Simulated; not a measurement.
**Light or heavy electrons for an n-channel?**

Plane-wave DFT, PBE, scalar-relativistic PAW potentials, cutoff 420 eV, no spin-orbit coupling; no spin polarisation. Relaxed crystals whose conduction band edge is a single valley at Γ; masses by central differences along the Cartesian axes of the standard setting.

```tsv
crystal	gap (eV)	gap kind	m_x	m_y	m_z (mₑ)
ZnS (F-43m)	2.02	direct	0.168	0.168	0.168
ZnO (P6_3mc)	0.74	direct	0.137	0.137	0.138
Rb₂S (P6_3/mmc)	1.89	direct	0.275	0.275	0.276
InP (F-43m)	0.44	direct	0.039	0.039	0.039
```

Take a film 5 nm thick, normal along z, current along x, at 300 K. Work out the injection velocity, the density-of-states capacitance and the confinement shift.

For a non-degenerate gas v_T = √(2k_BT/πm_x) = 5.38×10⁶ cm/s ÷ √(m_x/mₑ); one valley with both spins has C_Q = e²√(m_x m_y)/πħ² = 66.9 μF/cm² × √(m_x m_y)/mₑ; hard walls lift the first subband by ħ²π²/(2m_z t²) = 376 meV nm² ÷ (t² m_z/mₑ).
```tsv
crystal	v_T (10⁷ cm/s)	C_Q (μF/cm²)	shift (meV)
ZnS (F-43m)	1.31	11.2	90
ZnO (P6_3mc)	1.45	9.2	109
Rb₂S (P6_3/mmc)	1.03	18.4	54
InP (F-43m)	2.72	2.6	386
```

With a gate oxide of 1 nm equivalent thickness (3.45 μF/cm²), which gives the most current per gate overdrive in the ballistic limit?

The gate capacitance is the series value C_G = 1/(1/C_ox + 1/C_Q), and the current goes as C_G v_T: InP (F-43m) 1.00, ZnO (P6_3mc) 0.90, ZnS (F-43m) 0.86, Rb₂S (P6_3/mmc) 0.74 (relative). For an isotropic mass C_G v_T peaks where C_Q = C_ox, at about 0.05 mₑ. This measure doesn't part those within 10 % of the top value: InP (F-43m), ZnO (P6_3mc). C_Q is the degenerate value and v_T the non-degenerate one; at high drain bias only forward-going states fill, which halves C_Q, while degeneracy raises the velocity, so values within about 10 % of each other aren't ranked. Scattering and the charge centroid are left out, and so are side valleys, which confinement lifts less and can make the lowest. Compounds of alkali metals are ruled out in practice, since their ions drift in the gate field. Where the shift is over a third of the gap (InP (F-43m)) the band isn't parabolic that far up, so the true shift is smaller and the mass larger. Semilocal functionals give gaps too small and so, as a rule, masses too light.

Cost: about 3.8 core-minutes for the runs cited, on Arm Neoverse V1 (shared hosts).